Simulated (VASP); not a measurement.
# AgCl (Chlorargyrite) (Fm-3m) in VASP: settings compared, part 2 of 2

VASP 6.6.1. Earlier steps stand in the parts before.

### Step 3. Single point, PBEsol

Contents of INCAR:

```
PREC     = Accurate       # precision mode
ENCUT    = 500            # plane-wave cutoff, eV
EDIFF    = 1E-6           # SCF threshold, eV
ISMEAR   = 0              # smearing method
SIGMA    = 0.01           # smearing width, eV
LREAL    = F              # projectors in reciprocal space
LASPH    = T              # aspherical terms in the spheres
NELM     = 120            # most SCF steps
ALGO     = Normal         # electronic algorithm
ISIF     = 2              # what is computed and relaxed
LWAVE    = F              # write WAVECAR
LCHARG   = F              # write CHGCAR
GGA      = PS             # functional
NBANDS   = 16             # bands
GGA_COMPAT= F
```

Contents of KPOINTS:

```
Automatic mesh
0
Gamma
  4 4 4
```

Contents of POSCAR:

```
AgCl
1.0
    0.0000000000      2.7731725637      2.7731725637
    2.7731725637      0.0000000000      2.7731725637
    2.7731725637      2.7731725637      0.0000000000
Ag Cl
1 1
Direct
    0.0000000000      0.0000000000      0.0000000000
    0.5000000000      0.5000000000      0.5000000000
```

Potentials or basis: VASP PAW PBE potentials, release 64 (Ag, Cl).

The run is started by

```console
$ cat potpaw_PBE.64/Ag/POTCAR potpaw_PBE.64/Cl/POTCAR > POTCAR
$ mpirun -np 1 vasp_std > vasp.out
```

OUTCAR:

```text
PREC = Accurate
   ENCUT = 500
   EDIFF = 1E-6
   ISMEAR = 0
   LREAL = F
   LASPH = T
   NELM = 120
   ISIF = 2
   GGA = PS

 ion  position               nearest neighbor table
   1  0.000  0.000  0.000-   2 2.77   2 2.77   2 2.77   2 2.77   2 2.77   2 2.77
   2  0.500  0.500  0.500-   1 2.77   1 2.77   1 2.77   1 2.77   1 2.77   1 2.77

  LATTYP: Found a face centered cubic cell.
 ALAT       =     5.5463451274

  Lattice vectors:

 A1 = (   0.0000000000,   2.7731725637,   2.7731725637)
 A2 = (   2.7731725637,   0.0000000000,   2.7731725637)
 A3 = (   2.7731725637,   2.7731725637,   0.0000000000)

Analysis of symmetry for initial positions (statically):
=====================================================================
 Subroutine PRICEL returns:
 Original cell was already a primitive cell.

 Routine SETGRP: Setting up the symmetry group for a
 face centered cubic supercell.

 Subroutine GETGRP returns: Found 48 space group operations
 (whereof 48 operations were pure point group operations)
 out of a pool of 48 trial point group operations.

The static configuration has the point symmetry O_h .

Analysis of symmetry for dynamics (positions and initial velocities):
=====================================================================
 Subroutine PRICEL returns:
 Original cell was already a primitive cell.

 Routine SETGRP: Setting up the symmetry group for a
 face centered cubic supercell.

 Subroutine GETGRP returns: Found 48 space group operations
 (whereof 48 operations were pure point group operations)
 out of a pool of 48 trial point group operations.

The dynamic configuration has the point symmetry O_h .

 Subroutine INISYM returns: Found 48 space group operations
 (whereof 48 operations are pure point group operations),
 and found     1 'primitive' translations

----------------------------------------------------------------------------------------

                                     Primitive cell

  volume of cell :      42.6541

  direct lattice vectors                    reciprocal lattice vectors
     0.000000000  2.773172564  2.773172564    -0.180298913  0.180298913  0.180298913
     2.773172564  0.000000000  2.773172564     0.180298913 -0.180298913  0.180298913
     2.773172564  2.773172564  0.000000000     0.180298913  0.180298913 -0.180298913

  length of vectors
     3.921858250  3.921858250  3.921858250     0.312286879  0.312286879  0.312286879

  position of ions in fractional coordinates (direct lattice)
     0.000000000  0.000000000  0.000000000
     0.500000000  0.500000000  0.500000000

  ion indices of the primitive-cell ions
   primitive index   ion index
                 1           1
                 2           2

----------------------------------------------------------------------------------------

 KPOINTS: Automatic mesh

Automatic generation of k-mesh.
 Grid dimensions read from file:
 generate k-points for:    4    4    4

 Generating k-lattice:

  Cartesian coordinates                     Fractional coordinates (reciprocal lattice)
    -0.045074728  0.045074728  0.045074728     0.250000000  0.000000000  0.000000000
     0.045074728 -0.045074728  0.045074728     0.000000000  0.250000000  0.000000000
     0.045074728  0.045074728 -0.045074728     0.000000000  0.000000000  0.250000000

  Length of vectors
     0.078071720  0.078071720  0.078071720

  Shift w.r.t. Gamma in fractional coordinates (k-lattice)
     0.000000000  0.000000000  0.000000000

 Subroutine IBZKPT returns following result:
 ===========================================

 Found      8 irreducible k-points:

 Following reciprocal coordinates:
            Coordinates               Weight
  0.000000  0.000000  0.000000      1.000000
  0.250000  0.000000  0.000000      8.000000
  0.500000  0.000000  0.000000      4.000000
  0.250000  0.250000  0.000000      6.000000
  0.500000  0.250000  0.000000     24.000000
 -0.250000  0.250000  0.000000     12.000000
  0.500000  0.500000  0.000000      3.000000
 -0.250000  0.500000  0.250000      6.000000
   k-points           NKPTS =      8   k-points in BZ     NKDIM =      8   number of bands    NBANDS=     16
   number of dos      NEDOS =    301   number of ions     NIONS =      2
   total plane-waves  NPLWV =  27000
   dimension x,y,z NGX =    30 NGY =   30 NGZ =   30
   dimension x,y,z NGXF=    60 NGYF=   60 NGZF=   60
   ions per type =               1   1
   NGX,Y,Z   is equivalent  to a cutoff of  12.72, 12.72, 12.72 a.u.
   NGXF,Y,Z  is equivalent  to a cutoff of  25.43, 25.43, 25.43 a.u.
 SYSTEM =  unknown system
   PREC   = accura    normal or accurate (medium, high low for compatibility)
   ISTART =      0    job   : 0-new  1-cont  2-samecut
   ICHARG =      2    charge: 1-file 2-atom 10-const
   ISPIN  =      1    spin polarized calculation?
   LNONCOLLINEAR =      F non collinear calculations
   LSORBIT =      F    spin-orbit coupling
   LASPH  =      T    aspherical Exc in radial PAW
   ENCUT  =  500.0 eV  36.75 Ry    6.06 a.u.   7.15  7.15  7.15*2*pi/ulx,y,z
   NELM   =    120;   NELMIN=  2; NELMDL= -5     # of ELM steps
   EDIFF  = 0.1E-05   stopping-criterion for ELM
   LREAL  =      F    real-space projection
   EDIFFG = 0.1E-04   stopping-criterion for IOM
   NSW    =      0    number of steps for IOM
   IBRION =     -1    ionic relax: 0-MD 1-quasi-New 2-CG
   NFREE  =      0    steps in history (QN), initial steepest desc. (CG)
   ISIF   =      2    stress and relaxation
   ISYM   =      2    0-nonsym 1-usesym 2-fastsym
   POTIM  = 0.5000    time-step for ionic-motion
   TEBEG  =    0.0;   TEEND  =   0.0 temperature during run
   PSTRESS=    0.0 pullay stress
   NELECT =      18.0000    total number of electrons
   NUPDOWN=      -1.0000    fix difference up-down
   EMIN   =  10.00;   EMAX   =-10.00  energy-range for DOS
   EFERMI =   0.00;   METHOD = LEGACY
   ISMEAR =     0;   SIGMA  =   0.01  broadening in eV -4-tet -1-fermi 0-gaus
   EFERMI_NEDOS =   21; number of points for ismear=-14 and -15
   IALGO  =     38    algorithm
   IMIX   =      4    mixing-type and parameters
     AMIX     =   0.40;   BMIX     =  1.00
     AMIX_MAG =   1.60;   BMIX_MAG =  1.00
  volume/ion in A,a.u.               =      21.33       143.92
  Fermi-wavevector in a.u.,A,eV,Ry     =   1.227945  2.320479 20.515517  1.507848
  Thomas-Fermi vector in A             =   2.362889
   LORBIT       =      0    0 simple, 1 ext, 2 COOP (PROOUT), +10 PAW based schemes
   GGA     = PS    functional components
   LHFCALC =     F    Hartree Fock is set to
   AEXX    =    0.0000 exact exchange contribution
   IVDW    =     0    specifies the selected vdW correction
   LEPSILON=     F    determine dielectric tensor
   LRPA    =     F    only Hartree local field effects (RPA)
 non-spin polarized calculation
 Gauss-broadening in eV      SIGMA  =   0.01
  energy-cutoff  :      500.00
  volume of cell :       42.65
 maximum number of plane-waves:      1106
 NGX is ok and might be reduce to    30
   NGX = 15   NGY = 15   NGZ = 15

 number of electron      18.0000005 magnetization

 Free energy of the ion-electron system (eV)
  ---------------------------------------------------
  ext. energy  EPLUGINS =         0.00000000
  ---------------------------------------------------
  free energy    TOTEN  =        -6.02701744 eV

  energy without entropy =       -6.02701744  energy(sigma->0) =       -6.02701744

 E-fermi :   3.8340     XC(G=0): -10.2123

 val. band max:        3.7215792310   @ k =   0.5000   0.0000   0.0000
 cond. band min:       4.4467747136   @ k =   0.0000   0.0000   0.0000
 fundamental gap:      0.7251954827
 Fermi energy:         3.8339880640

 k-point     1 :       0.0000    0.0000    0.0000
  band No.  band energies     occupation
      1     -11.4160      2.00000
      2       1.2406      2.00000
      3       1.2406      2.00000
      4       1.2406      2.00000
      5       1.2809      2.00000
      6       1.2809      2.00000
[... 8 lines left out ...]
     15      16.8748      0.00000
     16      16.8748      0.00000
[... 115 lines left out ...]
 k-point     8 :      -0.2500    0.5000    0.2500
  band No.  band energies     occupation
      1     -10.9090      2.00000
      2      -0.5221      2.00000
      3      -0.3263      2.00000
      4      -0.3263      2.00000
      5       1.7045      2.00000
      6       1.7045      2.00000
[... 8 lines left out ...]
     15      17.1125      0.00000
     16      18.8434      0.00000

------------------------ aborting loop because EDIFF is reached ----------------------------------------

  FORCE on cell =-STRESS in cart. coord.  units (eV):
  Direction    XX          YY          ZZ          XY          YZ          ZX
  --------------------------------------------------------------------------------------
  -------------------------------------------------------------------------------------
  Total       -0.6794094     -0.6794094     -0.6794094      0.0000000      0.0000000     -0.0000000
  in kB      -25.5200455    -25.5200455    -25.5200455      0.0000000      0.0000000     -0.0000000
  external PRESSURE =     -25.5200455 kB  Pullay stress =       0.0000000 kB

 VOLUME and BASIS-vectors are now :
 -----------------------------------------------------------------------------
  energy-cutoff  :      500.00
  volume of cell :       42.65
      direct lattice vectors                 reciprocal lattice vectors
     0.000000000  2.773172564  2.773172564    -0.180298913  0.180298913  0.180298913
     2.773172564  0.000000000  2.773172564     0.180298913 -0.180298913  0.180298913
     2.773172564  2.773172564  0.000000000     0.180298913  0.180298913 -0.180298913

 POSITION                                       TOTAL-FORCE (eV/Angst)
 -----------------------------------------------------------------------------------
      0.00000      0.00000      0.00000         0.000000      0.000000      0.000000
      2.77317      2.77317      2.77317        -0.000000     -0.000000      0.000000
 -----------------------------------------------------------------------------------
    total drift:                               -0.000000      0.000000      0.000000

  FREE ENERGIE OF THE ION-ELECTRON SYSTEM (eV)
  ---------------------------------------------------
  free  energy   TOTEN  =        -6.0270174417 eV

  energy  without entropy=       -6.0270174417  energy(sigma->0) =       -6.02701744
```

It took 4.1 s on 1 thread of Intel Xeon 6975P-C (Granite Rapids), shared host; peak memory 0.16 GiB.

Results:

- Free energy: -6.0270 eV
- Pressure: -2.6 GPa
- Band gap on the k mesh: 0.73 eV, indirect (least direct gap 3.05 eV)

Caveat: the k points lie up to 0.49 Å⁻¹ apart; the PAW data sets were made with another functional, which shifts forces and pressure a little. A k mesh can miss the band edges.

### Step 4. Single point, r2SCAN

POSCAR is that of step 3.

Contents of INCAR.step1:

```
SYSTEM = AgCl
  PREC = Accurate
  ENCUT = 550
  ISMEAR = 0
  SIGMA = 0.01
  LREAL = .False.
  LASPH = .True.
  NELM = 120
  NBANDS = 16
  GGA = PE
  ALGO = Normal
  EDIFF = 1E-5
  LWAVE = .True.
  LCHARG = .False.
  GGA_COMPAT = .False.
```

Contents of INCAR.step2:

```
SYSTEM = AgCl
  PREC = Accurate
  ENCUT = 550
  EDIFF = 1E-6
  ISMEAR = 0
  SIGMA = 0.01
  LREAL = .False.
  LASPH = .True.
  NELM = 120
  ALGO = Normal
  ISIF = 2
  LWAVE = .False.
  LCHARG = .False.
  METAGGA = R2SCAN
  LMIXTAU = .True.
  NBANDS = 16
  ISTART = 1
  GGA_COMPAT = .False.
```

Contents of KPOINTS:

```
Automatic mesh
0
Gamma
  4 4 4
  0 0 0
```

The run is started by

```console
$ cat potpaw_PBE.64/Ag/POTCAR potpaw_PBE.64/Cl/POTCAR > POTCAR
$ cp INCAR.step1 INCAR
$ mpirun -np 1 vasp_std > vasp.out
$ cp INCAR.step2 INCAR
$ mpirun -np 1 vasp_std > vasp.out
```

Run time: 20 s. Hardware: 1 thread of Intel Xeon 6975P-C (Granite Rapids), shared host; peak memory 0.17 GiB.

Results (log left out):

```
Free energy            : -28.6337 eV
Pressure               : 0.0 GPa
Band gap on the k mesh : 1.42 eV, indirect (least direct gap 3.80 eV)
```

Levels at points of the mesh, in eV from the valence-band top:
| k point | band 7 | band 8 | band 9 | band 10 | band 11 | band 12 |
| --- | --- | --- | --- | --- | --- | --- |
| (0.00, 0.00, 0.00) | -2.44 | -2.38 | -2.38 | 1.42 | 11.34 | 11.34 |
| (0.50, 0.00, 0.00) | -1.76 | 0.00 | 0.00 | 4.70 | 7.16 | 8.27 |
| (0.50, 0.50, 0.00) | -1.96 | -1.96 | -1.85 | 2.92 | 8.34 | 9.24 |

Caveat: the k points lie up to 0.49 Å⁻¹ apart; the PAW data sets were made with another functional, which shifts forces and pressure a little.

### Step 5. Single point, PBE

Contents of INCAR:

```
SYSTEM = AgCl
PREC = Accurate ; ENCUT = 500
EDIFF = 1E-6 ; ISMEAR = 0
SIGMA = 0.01 ; LREAL = .False.
LASPH = .True. ; NELM = 120
ALGO = Normal ; ISIF = 2
LWAVE = .False. ; LCHARG = .False.
GGA = PE ; NBANDS = 16
GGA_COMPAT = .False.
```

Contents of KPOINTS:

```
Automatic mesh
0
Gamma
  8 8 8
  0 0 0
```

POSCAR is that of step 4.

The run is started by

```console
$ cat potpaw_PBE.64/Ag/POTCAR potpaw_PBE.64/Cl/POTCAR > POTCAR
$ mpirun -np 1 vasp_std > vasp.out
```

Run time: 9.1 s. Hardware: 1 thread of Intel Xeon 6975P-C (Granite Rapids), shared host; peak memory 0.17 GiB.

The run converged. Its results:

```
Free energy            : -5.3944 eV
Pressure               : 1.5 GPa
Band gap on the k mesh : 0.91 eV, indirect (least direct gap 3.18 eV)
```

Levels at points of the mesh, in eV from the valence-band top:
| k point | band 7 | band 8 | band 9 | band 10 | band 11 | band 12 |
| --- | --- | --- | --- | --- | --- | --- |
| (0.00, 0.00, 0.00) | -2.32 | -2.32 | -2.32 | 0.91 | 10.85 | 10.85 |
| (0.50, 0.00, 0.00) | -1.76 | 0.00 | 0.00 | 4.24 | 6.53 | 7.67 |
| (0.50, 0.50, 0.00) | -1.95 | -1.95 | -1.87 | 2.38 | 8.03 | 8.63 |

### Step 6. Summary

```tsv
level	k mesh	cutoff (eV)	gap on the mesh (eV)	pressure (GPa)
PBE	4 × 4 × 4	500	0.90	1.6
PBEsol	4 × 4 × 4	500	0.73	-2.6
r2SCAN	4 × 4 × 4	550	1.42	0.0
PBE	8 × 8 × 8	500	0.91	1.5
```

Alike in all rows: task single point; potentials or basis VASP PAW PBE potentials, release 64 (Ag, Cl); no spin polarisation; cell as given; smearing gaussian 0.01 eV.

Caveats: some runs use coarse meshes; the PAW data sets were made with another functional, which shifts forces and pressure a little (some runs).

Absolute energies hang on the potentials; compare differences alone.

### Step 7. Comparison with measurements

Step 5. A measured gap of AgCl is 3.249 eV (indirect; a printed reference work, data compilation); the calculated 0.91 eV misses it by -2.34 eV. So large a miss can be the level of theory's own, or it may mean another phase, state or a wrong row. Spin-orbit coupling on Ag is left out. The value is that of PBE on a finite k mesh, which can miss the band edges, without temperature or zero-point motion. Semilocal functionals fall short of measured gaps as a rule.
